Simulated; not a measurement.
**BeH2O2: ¹⁷O NMR of the central transition**

Cell: a COD entry whose atoms were relaxed with PBE, the cell held.

```cif
data_BeH2O2
_symmetry_space_group_name_H-M 'P2_12_12_1'
_symmetry_Int_Tables_number 19
_cell_length_a 4.5259
_cell_length_b 4.6314
_cell_length_c 7.0193
_cell_angle_alpha 90.000
_cell_angle_beta 90.000
_cell_angle_gamma 90.000
loop_
_atom_site_label
_atom_site_type_symbol
_atom_site_symmetry_multiplicity
_atom_site_Wyckoff_symbol
_atom_site_fract_x
_atom_site_fract_y
_atom_site_fract_z
Be Be 4 a 0.0428 0.6921 0.6262
H5 H 4 a 0.2757 0.0896 0.5794
H9 H 4 a 0.3536 0.4100 0.7849
O13 O 4 a 0.1713 0.1143 0.0569
O17 O 4 a 0.1563 0.3934 0.7254
```

One atom of each set is listed.

Level of theory: DFT, PBE, plane waves and PAW, scalar-relativistic, 420 eV cutoff, Γ-centred 5×5×4 k-points, Fermi–Dirac smearing 0.02 eV.

¹⁷O has I = 5/2 and Q = -25.58 mb (Pyykkö 2018); at 16.4 T its Larmor frequency is ν₀ = 94.7 MHz. Only the quadrupole interaction is simulated: positions count from each site's isotropic chemical shift, and J coupling is left out, as are shift anisotropy and dipolar coupling, which fast spinning averages.

(1) Simulate the second-order pattern (fast magic-angle spinning, Gaussian broadening 0.3 kHz) of site O13 (1 H at 0.99 Å, 2 Be at 1.65 Å; also 1 H at 1.82 Å).

## Answers

(1) The calculation gives C_Q = -6.14 MHz and η = 0.53, so ν_Q = 0.921 MHz and the centre of gravity lies at -27.6 ppm (-2.61 kHz).

offset (kHz), height and a bar:
```
   -6.584          0 
   -6.410          1 
   -6.236          5 #
   -6.061          8 ##
   -5.887          9 ###
   -5.713          9 ###
   -5.539          9 ###
   -5.365         10 ###
   -5.191         12 ###
   -5.017         19 ######
   -4.843         27 ########
   -4.669         31 #########
   -4.495         32 ##########
   -4.321         35 ##########
   -4.147         37 ###########
   -3.973         40 ############
   -3.799         46 ##############
   -3.625         61 ##################
   -3.451         92 ############################
   -3.277        100 ##############################
   -3.103         84 #########################
   -2.929         76 #######################
   -2.755         73 ######################
   -2.581         73 ######################
   -2.407         76 #######################
   -2.233         84 #########################
   -2.059         96 #############################
   -1.885         92 ############################
   -1.711         76 #######################
   -1.537         66 ####################
   -1.363         60 ##################
   -1.189         55 ################
   -1.015         51 ###############
   -0.841         48 ##############
   -0.667         46 ##############
   -0.493         43 #############
   -0.319         35 ##########
   -0.145         15 #####
    0.029          2 #
    0.203          0
```

At O13 V_zz points along its shortest bond, to H (within 2°).

Run time: a run of the calculation behind this (20 atoms in its input) took 96 s on one thread of Arm Neoverse V1. Launch command: `dft run input.yaml --threads 1 --pin off --max-ram 2560MiB --backend cpu --events-out ev --progress --plain --runs-dir out`. The host was shared, and the program was a development build.
